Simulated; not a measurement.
The system is Al2O3.

```
Al O
1.0
     2.39880    1.38495    4.46271
    -2.39880    1.38495    4.46271
     0.00000   -2.76990    4.46271
Al O
4 6
Cartesian
  0.0000 0.0000 9.2806
  0.0000 0.0000 4.1075
  0.0000 0.0000 6.6941
  0.0000 0.0000 0.0000
  -0.6910 -1.2973 5.4640
  -1.4690 -0.0502 7.9241
  0.7780 -1.2471 7.9241
  -0.7780 1.2471 5.4640
  1.4690 0.0502 5.4640
  0.6910 1.2973 7.9241
```

Measurements of this composition are mostly on another form, of space group No. 167.

Base run:

- Program: an electronic-structure code
- Functional: PBE
- Potentials or basis: built-in PAW
- Cutoff: 420 eV (not typed: the program's choice for these potentials)
- k mesh: 5 × 5 × 5
- Occupations: fermi-dirac, width 0.05 eV
- Spin: no spin polarisation

Its results: band gap on the k mesh 6.07 eV, indirect (least direct gap 6.09 eV); pressure 8.0 GPa; largest force 0.249 eV/Å.

Q: The run is repeated on the same cell with these changes: functional from PBE to LDA. What comes out?

A: Band gap on the k mesh 5.98 eV, indirect (least direct gap 6.00 eV); pressure -3.9 GPa; largest force 0.070 eV/Å.

LDA binds more tightly than PBE, so the same cell stands under less pressure.

Caveats: the PAW data sets come from PBE, with cores solved anew for the run's functional, which leaves a small shift of forces and pressure (some runs).

Wall times with 10 atoms in the input: PBE band structure, 4.4 s; LDA band structure, 4.6 s. They ran on 4 threads of Arm Neoverse V1. Launch command: `dft run input.yaml --threads 4 --pin off --max-ram 11264MiB --backend cpu --events-out ev --progress --plain --runs-dir out`. This isn't a like-for-like benchmark. The hosts were shared, so the times are rough. The program was a development build.
